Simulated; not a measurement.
LuCuS2 (P3m1) from a database structure, relaxed with r2SCAN: the symmetry is P3m1 (No. 156, trigonal); conventional cell a = 3.839 Å, c = 6.069 Å, 19.37 Å³ an atom. Lu is surrounded by 6 S at 2.62–2.75 Å; Cu is surrounded by 4 S at 2.28–2.35 Å; S is surrounded by 1 Cu at 2.28 Å and 3 Lu at 2.62 Å; S is surrounded by 3 Cu at 2.35 Å and 3 Lu at 2.75 Å. The primitive cell holds 4 atoms in 77.47 Å³. The values are computed, spin-unpolarised, and not measurements.

Computed values: PBE gives a gap of 1.35 eV and PBE0 (25 % exact exchange) 3.10 eV; one over PBE's mean ε∞ is 0.116. HSE06 (6×6×4) gives a least gap of 2.41 eV and a least direct gap of 3.13 eV.

What is the density?
The cell holds 1 Lu, 1 Cu, 2 S: M = 1×174.967 + 1×63.546 + 2×32.060 = 302.63 u in V = 77.47 Å³. ρ = 1.66054 × M/V = 1.66054 × 302.63/77.47 = 6.487 g/cm³, for the static r2SCAN lattice.

Taking the gap as linear in the share of unscreened exchange, estimate the gap of the hybrid whose share is 1/ε∞.
The slope is (3.10 − 1.35)/0.25 = 7.00 eV per unit share, so E_g ≈ 1.35 + 7.00 × 0.116 = 2.16 eV. The run with that share gives 2.14 eV (6×6×4 mesh), -0.02 eV from the straight line.

At what wavelength does absorption set in by HSE06, excitons left aside?
λ = 1239.84 eV nm/E: 514 nm for the least gap, where it needs phonons and is weak, and 396 nm for direct transitions.

Spin-orbit coupling is left out.

The meshes of the hybrids are coarse, so their gaps aren't converged to the digits shown.

Cost: 8 timed runs behind this (inputs of 4 atoms) took 7.9 s to 5.5 min of wall time each (median 1.8 min), on 2 threads of Intel Xeon Platinum 8488C (Sapphire Rapids). For example: PBE band structure, 10 s; PBE relaxation, 41 s; r2SCAN relaxation, 86 s; HSE06 single point, 2.5 min; PBE0 single point, 2.5 min. The times give a sense of scale, and aren't a controlled comparison. The hosts were shared, so the times are rough. The program was a development build.
